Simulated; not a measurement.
# TiSi (Amm2): further runs

Aim: see how the results for TiSi move with the level of theory and the settings. Levels: LDA, PBE. Tasks: phonons, elastic constants.

Everything below comes from runs of the program. Logs are shortened: lines on timing, memory, paths and dates and some standing lists are left out, and cuts for length are marked.

## 1. The crystal as given

It takes space group Amm2 (No. 38, orthorhombic). Conventional cell: a = 3.799 Å, b = 3.613 Å, c = 4.279 Å, α = 90.00°, β = 90.00°, γ = 90.00°. Ti (site symmetry mm2) has 8 Si at 2.62 to 2.90 Å and 4 Ti at 2.80 Å as nearest neighbours. Around Si (site symmetry mm2) lie 8 Ti at 2.62 to 2.90 Å and 4 Si at 2.80 Å.

The cell comes from a database or a generator and needn't be the stable form of this composition.

## 2. Phonons, LDA

File input.yaml:

```yaml
crystal:
  lattice:
    - [3.798949, 0.0, 0.0]
    - [0.0, 1.806697, 2.139481]
    - [0.0, -1.806697, 2.139481]
  atoms:
    - { symbol: Ti, position: [0.0, 0.044836, 0.044836] }
    - { symbol: Si, position: [0.5, 0.556664, 0.556664] }
hamiltonian:
  xc: lda
  pseudopotentials: { kind: paw }
kpoints:
  mp_grid: { grid: [5, 7, 7] }
scf:
  occupations: { method: fermi_dirac, width: 0.05 }
phonons:
  method: dfpt
```

Potentials or basis: built-in PAW.

Command:

```bash
> dft run input.yaml --threads 2 --pin off --max-ram 5632MiB --backend cpu --events-out ev --progress --plain --runs-dir out
```

Standard output:

```text
Warning: RAYON_NUM_THREADS=2 ignored (pool sized by the plan → 2); use --threads N
zone centre: on kpoints.mp_grid the ground state, and the responses unless they are solved on pairs of k-points, stand on 48 of the mesh's 245 k-points, reduced under 4 symmetry operations, with k and −k counted as one. Each operation leaves every solved displacement unchanged or reverses it
Engine: dft, aarch64-unknown-linux-gnu
Pseudopotentials: kind: paw
Pseudopotential: Ti, paw, valence charge 12, recommended cutoff 420 eV (normal), Ti.paw
Pseudopotential: Si, paw, valence charge 4, recommended cutoff 420 eV (normal), Si.paw
Functional definition: SPW92
  exchange = slater_x
  correlation = pw_c
Crystal: 2 atoms, lattice volume = 29.369 Å³
Basis set: ecut = 420 eV, 573 PW (Γ), exchange–correlation on 54×40×40 points (8 copies of the dense FFT grid, shifted against one another)
Bands: 12, of which v1, the nominal top of the filled ones, is band 8 counted from 1 (7 counted from 0)
Symmetry: 4 space group operations
k-points: 48 of 245 (time reversal used)
Non-local potential: Ti, projectors of the file, l = 0: 3, l = 1: 2, l = 2: 3, l = 3: 1
Non-local potential: Si, projectors of the file, l = 0: 2, l = 1: 2, l = 2: 2
PAW form: soft (Blöchl's): semilocal exchange-correlation on the pseudo side does not see the compensation charge
PAW frozen core: Ti, regenerated for the run's functional, and the local potential with it (the file was generated under x = pbe(κ = 0.804, μ = 0.2195149727645171), c = pbe(β = 0.06672455060314922))
PAW frozen core: Si, regenerated for the run's functional, and the local potential with it (the file was generated under x = pbe(κ = 0.804, μ = 0.2195149727645171), c = pbe(β = 0.06672455060314922))
PAW one-centre angular grid: Ti, 590 points (default); XC on 64 Gauss nodes
PAW one-centre angular grid: Si, 110 points (default); XC on 64 Gauss nodes
Initial density: superposition of atomic densities (neutral atoms: chi_scale 0, normalization atom), corrected by the library's trained network
Initial wavefunctions: pseudopotential atomic-orbital guess
Functional: x = slater, c = lda
SCF iter   1: F=—  HF=-3060.166774 eV  |F-HF|=—  |Δ(HF+E_count)|=         —  Δρ=6.45e-3  dr2=7.34e-3  ethr=1.77e-3  ⟨swp⟩=5.0  Hψ=3160  notcnv=0
preconditioner: auto → none  [metal: Δε(μ)=0.117 eV  Ē_g=6.124 eV  σ=0.050 eV  W_gap=0.49  n_scr=6 (ndim 8)  ℏωp=19.4 eV  f_vac=0.000  D(μ)=0.72/eV (n_scr^D=2)  sad-step TF]
SCF iter   2: F=—  HF=-3060.164965 eV  |F-HF|=—  |Δ(HF+E_count)|=   1.81e-3  Δρ=3.60e-3  dr2=2.88e-3  ethr=4.59e-5  ⟨swp⟩=2.0  Hψ=1102  notcnv=0
SCF iter   3: F=—  HF=-3060.164195 eV  |F-HF|=—  |Δ(HF+E_count)|=   7.70e-4  Δρ=3.71e-4  dr2=2.06e-5  ethr=1.80e-5  ⟨swp⟩=2.1  Hψ=714  notcnv=0
SCF iter   4: F=—  HF=-3060.164193 eV  |F-HF|=—  |Δ(HF+E_count)|=   1.96e-6  Δρ=6.04e-5  dr2=1.09e-6  ethr=1.29e-7  ⟨swp⟩=2.9  Hψ=999  notcnv=0
SCF iter   5: F=—  HF=-3060.164191 eV  |F-HF|=—  |Δ(HF+E_count)|=   2.22e-6  Δρ=8.56e-6  dr2=9.43e-9  ethr=6.82e-9  ⟨swp⟩=3.0  Hψ=984  notcnv=0
SCF iter   6: F=—  HF=-3060.164191 eV  |F-HF|=—  |Δ(HF+E_count)|=   3.55e-9  Δρ=1.21e-6  dr2=7.52e-10  ethr=5.89e-11  ⟨swp⟩=2.1  Hψ=795  notcnv=0
SCF iter   7: F=—  HF=-3060.164191 eV  |F-HF|=—  |Δ(HF+E_count)|=  2.51e-10  Δρ=2.97e-7  dr2=2.40e-11  ethr=4.70e-12  ⟨swp⟩=2.0  Hψ=773  notcnv=0
SCF iter   8: F=-3060.164191 eV  HF=-3060.164191 eV  |F-HF|=0.00e0  |Δ(HF+E_count)|=  6.82e-12  Δρ=3.74e-8  dr2=1.95e-13  ethr=1.00e-12  ⟨swp⟩=5.0  Hψ=2072  notcnv=0
SCF 1 converged in 8 iterations: F = -3060.164191 eV  dr2 = 1.95e-13
DFPT response loops at Γ: preconditioner auto → Kerker (q_TF=auto, 2.466 Å⁻¹) (partly filled bands, converged f_vac=0.000); β = 1.00, the filter's whole step (`scf.mixing.beta` (0.50) is not read by the response loops under this deck's `scf.mixing.preconditioner`; to damp them name `kerker` or `kerker_dos`, under which they read `scf.mixing.beta`, and type it under 1.00, their step now; both keys bind the ground state too); Broyden in place of MSR1
SCF converged after 8 iterations
Free energy (F): -3060.164191 eV
Harris-Foulkes:  -3060.164191 eV  (|F-HF|=0.00e0)
Internal energy: -3060.156673 eV  (E = F + TS)
E sigma→0 (E₀):  -3060.160432 eV
Entropy (-TS):   -0.007517 eV (-3.759 meV/atom)
Fermi energy:    13.025956 eV
--- Per-component energies (eV) ---
  E_band       = -130.822316
  E_kinetic    = 316.454988
  E_local      = -965.726963  (includes V_loc(G=0)·N_el)
  E_nonlocal   = 38.925134
  E_hartree    = 413.051567
  E_xc         = -153.410460
  E_vxc        = -171.332511  (∫ρ·V_xc dr)
  E_paw        = -1485.504629  (= ΣΔE_a)
  E_vpaw       = -175.246212  (= ΣTr[D̂ρ^β])
  E_aug_tail   = 0.000116  (compensation charges beyond the density's cutoff)
  E_ewald      = -1224.356707
  E_core_change = 0.410281  (= ΣΔE_core)
  E_smearing   = -0.007517  (= −TS)
  E_closure    = 0.000000  (closes the sum)
  Σ components = -3060.164191   (vs F -3060.164191, Δ=0.00e0)
--- Band table (eV; the first three rows and the last of 48) ---
  k-point 0: bands = ["-43.0706", "-19.7884", "-19.3755", "-19.2850", "1.4060", "10.6663", "11.4667", "11.9586", "14.6432", "15.3238", "15.7864", "18.1060"]
  k-point 1: bands = ["-43.0574", "-19.7750", "-19.4500", "-19.3107", "1.8121", "10.9553", "11.1783", "11.8690", "14.9842", "15.3979", "15.4514", "16.3154"]
  k-point 2: bands = ["-43.0276", "-19.7449", "-19.6743", "-19.3065", "2.9879", "10.1645", "10.6396", "11.7547", "14.8485", "15.2023", "15.5501", "16.4167"]
  k-point 47: bands = ["-42.9408", "-19.8136", "-19.7285", "-19.6879", "8.0545", "8.4604", "9.5111", "11.2409", "14.5330", "14.6138", "15.9725", "16.9633"]
--- Phonons (Γ-DFPT): 6 representative perturbations + reference, on 48 of 245 k-points (Σ response iterations 18) ---
  k mesh reduced under 4 symmetry operations, with k and −k counted as one. Each operation leaves every solved displacement unchanged or reverses it
  ASR residual: 2.533e-4 → 0.000e0 eV/Å²; symmetrization residual: 2.491e-6 eV/Å²
  ASR residual per site (eV/Å²): 2.53e-4 1.00e-5
  Γ frequencies (cm⁻¹): 0.00 0.00 0.00 110.91 296.79 345.73
  non-analytic LO–TO correction: not included (Born effective charges unavailable; polar crystals: no LO–TO splitting at Γ)
```

It took 4.8 s on 2 threads of Arm Neoverse V2, shared host; peak memory 0.35 GiB.

Results:

- Free energy: -3060.1642 eV
- Band gap on the k mesh: none (metal or under the smearing width)
- Highest phonon frequency at Γ: 346 cm⁻¹

Phonon frequencies in cm⁻¹ (negative: imaginary):
| q point | frequencies |
| --- | --- |
| (0.000, 0.000, 0.000) | 0 0 0 111 297 346 |

Caveat: the PAW data sets come from PBE, with cores solved anew for the run's functional, which leaves a small shift of forces and pressure.

## 3. Elastic constants, LDA

input.yaml: that of step 2 with these lines changed.

```diff
@@ -15,3 +15,7 @@
   occupations: { method: fermi_dirac, width: 0.05 }
-phonons:
-  method: dfpt
+output:
+  forces: true
+  stress: true
+elastic:
+  mode: relaxed_ion
+  stencil: two_point
```

Potentials or basis: built-in PAW.

Command:

```bash
> dft run input.yaml --threads 2 --pin off --max-ram 5632MiB --backend cpu --events-out ev --progress --plain --runs-dir out
```

Standard output:

```text
Warning: RAYON_NUM_THREADS=2 ignored (pool sized by the plan → 2); use --threads N
[... 7 set-up lines as earlier in the session ...]
Crystal: 2 atoms, lattice volume = 29.369 Å³
Basis set: ecut = 420 eV, 573 PW (Γ)
Bands: 12, of which v1, the nominal top of the filled ones, is band 8 counted from 1 (7 counted from 0)
[... 1 set-up line as earlier in the session ...]
Space group: Amm2 (ITA 38), of the structure as read, at distance tolerance 3.1e-5 Å
k-points: 48 of 245 (time reversal used)
[... 425 lines left out ...]
  strain η (Voigt 22):  stress-route row diagonal C_22 = 219.57 GPa, energy-path curvature d²(F+E_count+ΔE)/dδ²/Ω₀ = 219.60 GPa
         δ    σ_22 (GPa)             F (eV)   n_scf  n_hpsi   n_pw
    -2.000e-3       5.9728       -3060.1673888       6    7810    586   relax 1 steps, max|allowed force component| 4.42e-5 eV/Å
     2.000e-3       6.8511       -3060.1626978       6    7793    586   relax 1 steps, max|allowed force component| 4.53e-5 eV/Å
  strain η (Voigt 33):  stress-route row diagonal C_33 = 162.75 GPa, energy-path curvature d²(F+E_count+ΔE)/dδ²/Ω₀ = 162.98 GPa
         δ    σ_33 (GPa)             F (eV)   n_scf  n_hpsi   n_pw
    -2.000e-3      10.2571       -3060.1689533       6    7810    586   relax 1 steps, max|allowed force component| 4.70e-5 eV/Å
     2.000e-3      10.9081       -3060.1611894       6    7801    586   relax 1 steps, max|allowed force component| 4.26e-5 eV/Å
  strain η (Voigt 23):  stress-route row diagonal C_44 = 43.60 GPa, energy-path curvature d²(F+E_count+ΔE)/dδ²/Ω₀ = 39.43 GPa
         δ    σ_23 (GPa)             F (eV)   n_scf  n_hpsi   n_pw
    -2.000e-3      -0.0872       -3060.1651145       6   12587    586   relax 1 steps, max|allowed force component| 4.48e-5 eV/Å
     2.000e-3       0.0872       -3060.1651145       6   12565    586   relax 1 steps, max|allowed force component| 4.48e-5 eV/Å
  strain η (Voigt 13):  stress-route row diagonal C_55 = 8.20 GPa, energy-path curvature d²(F+E_count+ΔE)/dδ²/Ω₀ = 3.73 GPa
         δ    σ_13 (GPa)             F (eV)   n_scf  n_hpsi   n_pw
    -2.000e-3      -0.0164       -3060.1651258       6   11991    586   relax 1 steps, max|allowed force component| 4.48e-5 eV/Å
     2.000e-3       0.0164       -3060.1651258       6   12015    586   relax 1 steps, max|allowed force component| 4.48e-5 eV/Å
  strain η (Voigt 12):  stress-route row diagonal C_66 = 134.85 GPa, energy-path curvature d²(F+E_count+ΔE)/dδ²/Ω₀ = 131.53 GPa
         δ    σ_12 (GPa)             F (eV)   n_scf  n_hpsi   n_pw
    -2.000e-3      -0.2697       -3060.1650731       6   12074    586   relax 1 steps, max|allowed force component| 4.48e-5 eV/Å
     2.000e-3       0.2697       -3060.1650731       6   12140    586   relax 1 steps, max|allowed force component| 4.48e-5 eV/Å
```

elastic.tsv:

```text
# convention: tension-positive GPa; Voigt order 11 22 33 23 13 12; engineering shear strains; stresses and constants hold the Pulay correction, whose part of sigma0, of c and of each member's stress the lines and columns named pulay_correction_..._gpa give (of c_energy it is that of c and, on the columns of strains 1 to 3, that of sigma0; of a layer's constants it is that of c in the plane, times a tenth of its plane spacing in ang); where a line pulay_correction_withheld stands none holds it
[... 16 lines left out ...]
6	-6.1977842656e-15	2.7834234711e-15	-3.4664352966e-15	5.0657958342e-15	6.2465619462e-24	1.3485344779e2	4.0313260614e-16	9.3843403428e-15	3.1344815751e-15	5.0657958342e-15	6.2465619462e-24	1.3485344779e2	8.1521925243e-19	-9.6996760197e-19	5.5299942759e-18	7.1964183742e-18	3.4532295921e-26	3.7183116199e-2
```

It took 25 s on 2 threads of Arm Neoverse V2, shared host; peak memory 0.34 GiB.

Results:

```
Free energy            : -3060.1651 eV
Pressure               : -8.2 GPa
Band gap on the k mesh : none (metal or under the smearing width)
Voigt bulk modulus     : 121 GPa
```

Stress tensor (GPa, compression positive):
```
 -7.56   0.00   0.00
  0.00  -6.41   0.00
  0.00   0.00 -10.59
```

Elastic tensor in Voigt notation (GPa, in the Cartesian axes of the cell as first typed):
```
231 110  68   0   0   0
112 220  62   0   0   0
 65  58 163   0   0   0
  0   0   0  44   0   0
  0   0   0   0   8   0
  0   0   0   0   0 135
```

Caveat: the cell is more than 3 GPa from zero pressure, which shifts response properties; elastic constants of metals need much finer meshes, so these are rough; the PAW data sets come from PBE, with cores solved anew for the run's functional, which leaves a small shift of forces and pressure.

## 4. Phonons, PBE

input.yaml: that of step 3 with these lines changed.

```diff
@@ -9,3 +9,3 @@
 hamiltonian:
-  xc: lda
+  xc: pbe
   pseudopotentials: { kind: paw }
@@ -15,7 +15,3 @@
   occupations: { method: fermi_dirac, width: 0.05 }
-output:
-  forces: true
-  stress: true
-elastic:
-  mode: relaxed_ion
-  stencil: two_point
+phonons:
+  method: dfpt
```

Potentials or basis: built-in PAW.

Command:

```bash
> dft run input.yaml --threads 2 --pin off --max-ram 5632MiB --backend cpu --events-out ev --progress --plain --runs-dir out
```

Standard output:

```text
Warning: RAYON_NUM_THREADS=2 ignored (pool sized by the plan → 2); use --threads N
zone centre: on kpoints.mp_grid the ground state, and the responses unless they are solved on pairs of k-points, stand on 48 of the mesh's 245 k-points, reduced under 4 symmetry operations, with k and −k counted as one. Each operation leaves every solved displacement unchanged or reverses it
[... 4 set-up lines as earlier in the session ...]
Functional definition: PBE
  parameter kappa = 0.804
  parameter beta = 0.06672455060314922
  exchange = pbe_x(kappa = kappa, mu = beta*pi^2/3)
  correlation = pbe_c(beta = beta)
Crystal: 2 atoms, lattice volume = 29.369 Å³
Basis set: ecut = 420 eV, 573 PW (Γ), exchange–correlation on 54×40×40 points (8 copies of the dense FFT grid, shifted against one another)
[... 36 lines left out ...]
  E_xc         = -154.654435
  E_vxc        = -171.425501  (∫ρ·V_xc dr)
  E_paw        = -1560.777700  (= ΣΔE_a)
  E_vpaw       = -174.115406  (= ΣTr[D̂ρ^β])
  E_aug_tail   = 0.000140  (compensation charges beyond the density's cutoff)
  E_ewald      = -1224.356707
  E_smearing   = -0.007406  (= −TS)
  E_closure    = 0.000000  (closes the sum)
  Σ components = -3136.539900   (vs F -3136.539900, Δ=0.00e0)
--- Band table (eV; the first three rows and the last of 48) ---
  k-point 0: bands = ["-43.3502", "-19.7652", "-19.3555", "-19.2698", "1.6150", "10.9411", "11.6756", "12.2329", "14.9520", "15.6706", "16.1429", "18.4176"]
  k-point 1: bands = ["-43.3376", "-19.7523", "-19.4285", "-19.2944", "2.0218", "11.2265", "11.4070", "12.1365", "15.2917", "15.7490", "15.7790", "16.6110"]
  k-point 2: bands = ["-43.3091", "-19.7230", "-19.6473", "-19.2899", "3.2005", "10.4026", "10.8968", "12.0370", "15.1995", "15.5356", "15.8346", "16.6869"]
  k-point 47: bands = ["-43.2260", "-19.7849", "-19.6997", "-19.6676", "8.3230", "8.7054", "9.7779", "11.5071", "14.8266", "14.8618", "16.2631", "17.2524"]
--- Phonons (Γ-DFPT): 6 representative perturbations + reference, on 48 of 245 k-points (Σ response iterations 18) ---
  k mesh reduced under 4 symmetry operations, with k and −k counted as one. Each operation leaves every solved displacement unchanged or reverses it
  ASR residual: 4.523e-4 → 0.000e0 eV/Å²; symmetrization residual: 1.237e-6 eV/Å²
  ASR residual per site (eV/Å²): 4.52e-4 2.25e-5
  Γ frequencies (cm⁻¹): 0.00 0.00 0.00 125.26 309.37 362.89
  non-analytic LO–TO correction: not included (Born effective charges unavailable; polar crystals: no LO–TO splitting at Γ)
```

It took 4.7 s on 2 threads of Arm Neoverse V2, shared host; peak memory 0.36 GiB.

Results:

| Property | Result |
| --- | --- |
| Free energy | -3136.5399 eV |
| Band gap on the k mesh | none (metal or under the smearing width) |
| Highest phonon frequency at Γ | 363 cm⁻¹ |

Phonon frequencies in cm⁻¹ (negative: imaginary):
```
              q point        frequencies
(0.000, 0.000, 0.000)  0 0 0 125 309 363
```

## 5. Overview

| task | level | atoms under strain | gap on the mesh (eV) |
| --- | --- | --- | --- |
| phonons | LDA | - | none |
| elastic constants | LDA | relaxed | none |
| phonons | PBE | - | none |

Alike in all rows: potentials or basis built-in PAW; no spin polarisation; cell as given; k mesh 5 × 7 × 7; cutoff (eV) 420; smearing fermi-dirac 0.05 eV.

Every run on the cell as given and a fine mesh finds a metal.

Caveats: the PAW data sets come from PBE, with cores solved anew for the run's functional, which leaves a small shift of forces and pressure (some runs); the cell is more than 3 GPa from zero pressure, which shifts response properties (some runs); elastic constants of metals need much finer meshes, so these are rough (some runs).

Absolute energies hang on the potentials; compare differences alone.
